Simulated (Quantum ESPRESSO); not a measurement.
The system is CaC2.

```
CELL_PARAMETERS angstrom
-1.93430 1.93430 3.20211
1.93430 -1.93430 3.20211
1.93430 1.93430 -3.20211
ATOMIC_POSITIONS crystal
Ca 0.00000 0.00000 0.00000
C 0.40211 0.40211 0.00000
C 0.59789 0.59789 0.00000
```

The cell comes from a database or a generator and needn't be the stable form of this composition.

Base run:

```yaml
Program: Quantum ESPRESSO 7.5
Functional: PBEsol
Potentials_or_basis: GBRV 1.5 PBEsol
Cutoff: 612 eV
Density_cutoff: 4898 eV
k_mesh: 10 × 10 × 10
Occupations: fermi-dirac, width 0.05 eV
Spin: no spin polarisation
```

Its results: band gap on the k mesh 1.20 eV, indirect (least direct gap 2.26 eV); pressure -1.1 GPa; largest force 0.862 eV/Å.

Q: The run is repeated on the same cell with these changes: functional from PBEsol to LDA; potentials or basis from GBRV 1.5 PBEsol to GBRV 1.5 LDA. What comes out?

A: Band gap on the k mesh 1.19 eV, indirect (least direct gap 2.25 eV); pressure -4.3 GPa; largest force 0.251 eV/Å.

Wall-clock times with 3 atoms in the input: PBEsol single point, 31 s; LDA band structure, 47 s. They ran on 2 MPI ranks of Arm Neoverse V1. The times give a sense of scale, and aren't a controlled comparison. The hosts were shared with other jobs, which can slow a run.
